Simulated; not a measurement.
The system is CoGe.

```xyz
8
Lattice="4.5795 0.0000 0.0000 0.0000 4.5795 0.0000 0.0000 0.0000 4.5795" Properties=species:S:1:pos:R:3 pbc="T T T"
Ge    0.7336    1.5561    3.0233
Ge    1.5561    3.0233    0.7336
Ge    3.0233    0.7336    1.5561
Ge    3.8459    3.8459    3.8459
Co    3.9529    2.9163    1.6631
Co    2.9163    1.6631    3.9529
Co    1.6631    3.9529    2.9163
Co    0.6266    0.6266    0.6266
```

The cell is a database's computed one.

Base run:

```yaml
Program: an electronic-structure code
Functional: PBEsol
Potentials_or_basis: built-in PAW
Cutoff: "420 eV (not typed: the program's choice for these potentials)"
k_mesh: 5 × 5 × 5
Occupations: fermi-dirac, width 0.05 eV
Spin: collinear spin, ferromagnetic start
Starting_moments: "[0.0, 0.0, 0.0, 0.0, 3.0, 3.0, 3.0, 3.0] μB"
Fixed_moment: 12 μB
```

Its results: pressure 36.9 GPa; site moments Ge +0.29; Co +2.32 μB; largest force 0.788 eV/Å.

**Question.** The run is repeated on the same cell with these changes: fixed moment from 12 μB to 4 μB; moments at the start from [0.0, 0.0, 0.0, 0.0, 3.0, 3.0, 3.0, 3.0] to [0.0, 0.0, 0.0, 0.0, 1.0, 1.0, 1.0, 1.0]. What comes out?

**Answer.** Pressure 5.1 GPa; site moments Ge +0.02; Co +0.98 μB; largest force 0.064 eV/Å.

Caveats: the total moment is fixed, so each spin has its own Fermi level; the PAW data sets come from PBE, with cores solved anew for the run's functional, which leaves a small shift of forces and pressure; the thresholds are loose for stress; the pressure on the cell as given is tens of GPa (some runs).

Time and hardware: of two timed runs behind this (PBEsol single point; inputs of 8 atoms), the shorter took 5.4 s of wall time and the longer 7.4 s, on 4 threads of Arm Neoverse V2. Launch command: `dft run input.yaml --threads 4 --pin off --max-ram 11264MiB --backend cpu --events-out ev --progress --plain --runs-dir out`. The hosts were shared, and the program was a development build.
